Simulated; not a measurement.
# GaAs: competing structures

All numbers below come from DFT PBE+D3(BJ), scalar-relativistic, plane waves, PAW. Settings: cutoff 420 eV, Γ-centred meshes spaced at most about 0.3 Å⁻¹, and about 0.25 Å⁻¹ or finer for metals (2π included), Gaussian smearing. No spin polarisation.

The zero of energy is the elements' standard structures at the same level; no fitted shifts are applied.

All energies are static (0 K, no zero-point motion). Larger cells and other orderings weren't all tried, so the list isn't exhaustive. Kohn–Sham gaps at this level usually fall short of measured ones.

Invented guesses and database cells were relaxed alike, and ends that match in structure were merged. ΔE counts from the first row. Coordination counts As atoms around Ga (those within 1.25 times the shortest such distance or 1.15 times the sum of covalent radii). The ends were matched against large subsets of the Crystallography Open Database and the Materials Project, so a missing match doesn't prove that a structure is unreported.

```
#                                 reached from          type and space group  atoms  Å³/atom  coordination  ΔE (meV/atom)  gap on mesh (eV)                    in databases
1                     a Materials Project cell  zinc blende, F-43m (No. 216)      2     22.8          Ga 4              0              0.43  Materials Project, matches COD
2      sheets of the BeAs type stacked in turn            P6_3/mmc (No. 194)      4     25.3          Ga 3            511              0.00                        no match
3  sheets of the BeAs type stacked, one a cell               P-6m2 (No. 187)      2     31.4          Ga 3            581              0.00                        no match
```

The lowest: Space group F-43m (No. 216), cubic, a = 5.675 Å. Around Ga lie 4 As at 2.46 Å; around As lie 4 Ga at 2.46 Å. Its energy over the elements is −0.311 eV/atom. It is a structure that the Crystallography Open Database (COD) lists.

Space group F-43m (No. 216). a = 5.675 Å, b = 5.675 Å, c = 5.675 Å, α = 90.00°, β = 90.00°, γ = 90.00°
```
atom  site  symmetry       x       y       z
  Ga    4a      -43m  0.0000  0.0000  0.0000
  As    4c      -43m  0.2500  0.2500  0.2500
```

The second: Space group P6_3/mmc (No. 194), hexagonal, a = 4.080 Å, c = 7.032 Å. Around Ga lie 3 As at 2.36 Å; As is surrounded by 3 Ga at 2.36 Å. Counting As atoms around Ga, the first has Ga 4 and the second has Ga 3. Cells relaxed within their symmetry can be saddle points. Some candidate types were left out of the draw beforehand, so a known form may be missing.

Zinc blende is clearly the lowest of the three structures, as expected for GaAs. Four sp³ bonds per atom use all eight valence electrons of a Ga–As pair and open a gap between bonding and antibonding states. In the flat sheets the three remaining bonds shorten from 2.46 to 2.36 Å, as sp² bonding would suggest, but this doesn't repay the lost fourth bond: π overlap between such large atoms is weak. Both stacks even lie above the separated elements, since their ΔE exceeds the 0.311 eV/atom gained by forming zinc blende.

Stacking one sheet per cell puts like atoms over like, which probably explains its larger volume and higher energy. The vanishing gaps suggest that p_z-derived bands broaden between the sheets until they overlap. Since both stacks are also less dense than zinc blende, compression wouldn't favour them. The 511 meV/atom step isn't the margin to the nearest rival, because wurtzite, which keeps the tetrahedral bonding and is known to lie close in energy, isn't among the rows.
